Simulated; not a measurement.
**EuAl2Ge2 under changes of volume**

One of the cells (22.514 Å³/atom); the others are scaled copies at fixed shape and fractional positions:

```
Eu Ge Al
1.0
     4.21400    0.00000    0.00000
    -2.10700    3.64943    0.00000
     0.00000    0.00000    7.32000
Eu Ge Al
1 2 2
Direct
  0.00000 0.00000 0.00000
  0.66667 0.33333 0.73160
  0.33333 0.66667 0.26840
  0.66667 0.33333 0.36170
  0.33333 0.66667 0.63830
```

| Quantity | Value |
| --- | --- |
| Program | unnamed code |
| Functional | PBEsol |
| Potentials or basis | built-in PAW |
| Cutoff | 420 eV (not typed: the program's choice for these potentials) |
| k mesh | 7 × 7 × 4 |
| Occupations | fermi-dirac, width 0.05 eV |
| Spin | collinear spin, ferromagnetic start |
| Starting moments | [7.0, 0.0, 0.0, 0.0, 0.0] μB |

```csv
volume (Å³/atom),energy over the lowest point (meV/atom),pressure (GPa),moment (μB per cell),largest force (eV/Å)
21.164,?,?,?,?
21.614,0.00,0.1,6.86,0.325
22.064,1.75,-1.3,6.86,0.315
22.514,7.04,-2.4,6.87,0.307
22.965,15.47,-3.5,6.87,0.300
23.415,26.57,-4.4,6.87,0.295
23.865,40.04,-5.2,6.88,0.289
```

Problem. What does the run at 21.164 Å³/atom give?

Solution. Energy over the lowest point 2.25 meV/atom; pressure 1.6 GPa; moment 6.85 μB per cell; largest force 0.336 eV/Å.

Worked out: A Birch-Murnaghan fit of order 3 (a polynomial in V^(-2/3)) to the other rows has its minimum at 21.64 Å³/atom with B0 = V·E''(V) = 69 GPa and B' = 5.5 at fixed shape and positions, which overstates the stiffness. It gives 2.31 meV/atom at 21.164 Å³/atom, against the run's 2.25, and -dE/dV = 1.6 GPa, against 1.6. A straight line through the other rows of the moment, of slope 0.00825 μB per Å³/atom, extrapolates to 6.86 μB, against the run's 6.85.

Energies are extrapolated to zero smearing.

Caveats: without U or exact exchange the f levels are misplaced, which can shift volumes; the PAW data sets come from PBE, with cores solved anew for the run's functional, which leaves a small shift of forces and pressure.

Cost: 7 timed runs behind this (PBEsol single point; inputs of 5 atoms) needed 17 to 31 s of wall time each (median 19 s), on 2 threads of Intel Xeon Platinum 8375C (Ice Lake). Launch command: `dft run input.yaml --threads 2 --pin off --max-ram 5632MiB --backend cpu --events-out ev --progress --plain --runs-dir out`. The hosts were shared, so the times are rough. The program was a development build.
